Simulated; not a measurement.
## Bands of CaCd

```
CELL_PARAMETERS angstrom
3.80926 0.00000 0.00000
0.00000 3.80926 0.00000
0.00000 0.00000 3.80926
ATOMIC_POSITIONS crystal
Ca 0.00000 0.00000 0.00000
Cd 0.50000 0.50000 0.50000
```

Atom numbers follow the list: Ca1, Cd2.

Structure from Materials Project entry mp-1073 (possibly hypothetical), not relaxed further.

The calculation used DFT, PBEsol, all-electron LAPW, scalar-relativistic.

The runs use a Γ-centred 10×10×10 k mesh, Fermi–Dirac smearing of 0.05 eV, basis error target 0.5 meV/atom, no spin polarisation.

Points in fractions of the reciprocal vectors of this cell: Γ (0, 0, 0), X (0, 0.5, 0), M (0.5, 0.5, 0), R (0.5, 0.5, 0.5). The path joins them by straight lines in the order Γ–X–M–Γ–R–X–R–M; legs that retrace an earlier one aren't tabulated. Energies are in eV from the Fermi level.

**Question.** Is there a gap?

**Answer.** none: bands cross the Fermi level, a metal.

**Question.** List the levels between -8 and 2 eV at the symmetry points.

**Answer.** 
Γ: -6.18, 1.61 (×2)
X: -3.83, -2.60, 1.86
M: -2.76, -0.34 (×2), 1.28
R: -0.49 (×3), 0.08

Time and hardware: the run behind this (2 atoms in its input) took 15 s (wall time) on one thread (processor not recorded). The program was a development build.
